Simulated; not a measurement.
# AlAs: the cost of one run

Program: an electronic-structure code. Level of theory: DFT PBEsol, scalar-relativistic, plane waves, PAW. These are calculated values, not measurements.

## 1. Starting point

It takes space group P6_3/mmc (No. 194, hexagonal). The conventional cell has a = 3.785 Å, b = 3.785 Å, c = 5.996 Å, α = 90.00°, β = 90.00°, γ = 120.00°. Al (site symmetry -3m) is surrounded by 6 As at 2.65 Å and 2 Al at 3.00 Å. As (site symmetry -6m2) is surrounded by 6 Al at 2.65 Å.

Coordinates:

```
CELL_PARAMETERS angstrom
3.78490 0.00000 0.00000
-1.89245 3.27782 0.00000
0.00000 0.00000 5.99550
ATOMIC_POSITIONS crystal
Al 0.00000 0.00000 0.50000
Al 0.00000 0.00000 0.00000
As 0.66667 0.33333 0.75000
As 0.33333 0.66667 0.25000
```

The structure comes from the Materials Project (structure only).

## 2. A single atom displaced

The change: atom 4 (As) moved by 0.22 Å.

Input file input.yaml:

```yaml
crystal:
  lattice:
    - [3.7849014445, 0.0, 0.0]
    - [-1.8924507223, 3.2778208018, 0.0]
    - [0.0, 0.0, 5.995501]
  atoms:
    - { symbol: Al, position: [0.0, 0.0, 0.5] }
    - { symbol: Al, position: [0.0, 0.0, 0.0] }
    - { symbol: As, position: [0.66666667, 0.33333333, 0.75] }
    - { symbol: As, position: [0.2999144061, 0.6419276727, 0.2176140493] }
basis:
  ecutwfc: 420
kpoints:
  mp_grid: { grid: [12, 12, 6] }
hamiltonian:
  xc: pbesol
scf:
  occupations: { method: gaussian, width: 0.1 }
output:
  forces: true
  stress: true
  eigenvalues: true
```

Launch:

```console
> dft run input.yaml --threads 1 --pin off --max-ram 1331MiB --backend cpu --events-out ev --progress --plain --runs-dir out
```

Q: Estimate wall time and peak memory on 1 thread of an x86-64 CPU, shared host.

About 1.9 min, with a peak of 0.89 GiB.
